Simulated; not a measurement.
# A series in volume scale on TiPt

Results calculated with an electronic-structure code, not measured. Periodic Kohn-Sham DFT of a crystal at fixed atoms, scaled to volume_scale times the given cell; pressure positive in compression, energy less spherical unpolarised free atoms, largest_vzz the field gradient of largest size among the nuclei.

The cell before it is scaled or strained (space group Pm-3m, No. 221):
```
TiPt
1.0
      3.1920     0.0000     0.0000
      0.0000     3.1920     0.0000
      0.0000     0.0000     3.1920
Ti Pt
1 1
Direct
  0.50000 0.50000 0.50000
  0.00000 0.00000 0.00000
```

Settings of every row: method frozen-core PAW; functional PBEsol; relativity scalar; k mesh 10x10x10; filling fermi-dirac; smearing width 0.05 eV; wave cutoff 420 eV; paw set soft_2.

Atom start moment: 0 on all atoms.

Limits: PAW files made with PBE; no spin-orbit coupling on heavy atoms.

```csv
row,volume scale,V (Å³/atom),pressure (GPa)
1,0.94,15.286,2.874
2,0.96,15.611,-1.46
3,0.98,15.936,-5.326
4,0.99,16.099,-7.097
5,1,16.261,-8.768
6,1.01,16.424,?
7,1.02,16.587,-11.829
8,1.04,16.912,-14.549
9,1.06,17.237,-16.962
```

Question: what pressure should row 6 give?

Worked fit of pressure. Take u = (V_r/V)^(2/3) − 1 with V_r = 16.18 Å³ an atom, which is twice the finite (Eulerian) strain; such expansions in the strain, on which the Birch-Murnaghan equation of state is built, carry the rest volume and the bulk modulus. The shown rows have u = 0.03862, 0.02415, 0.01018, 0.00335, -0.00332, -0.01643, -0.02907, -0.04131. Least squares give pressure = −7.9432 + 249.267 × u + 775.03 × u² + 617 × u³ GPa; a parabola predicts inner rows, each left out in turn, worse (root mean square 0.01 against 0.0047 GPa). The rows lie off it by -0.001, 0.003, -0.001, 0.002, -0.006, 0.003, 0.001, -0.001 (root mean square 0.0028 GPa). The pressure vanishes at u = 0.0292, or V = 15.5 Å³ an atom, and there the bulk modulus at fixed shape and fractions is B = −V dP/dV = (2/3)(1 + u) dP/du = 203 GPa. The withheld row has u = -0.00993, so the fit gives −7.9432 + 249.267 × (-0.00993) + 775.03 × (-0.00993)² + 617 × (-0.00993)³ = -10.343 GPa.

The calculation gave -10.344 GPa. The fit lies 0.001 GPa (0.005 % of the column's range) above it, one unit of the last digit.

Run times: 9 timed runs behind this (inputs of 2 atoms) took 3.6 to 13 s of wall time each (median 3.7 s), on one thread of Arm Neoverse V2. Launch command: `dft run input.yaml --threads 1 --pin off --max-ram 3072MiB --backend cpu --events-out ev --progress --plain --runs-dir out`. The hosts were shared, and the program was a development build.
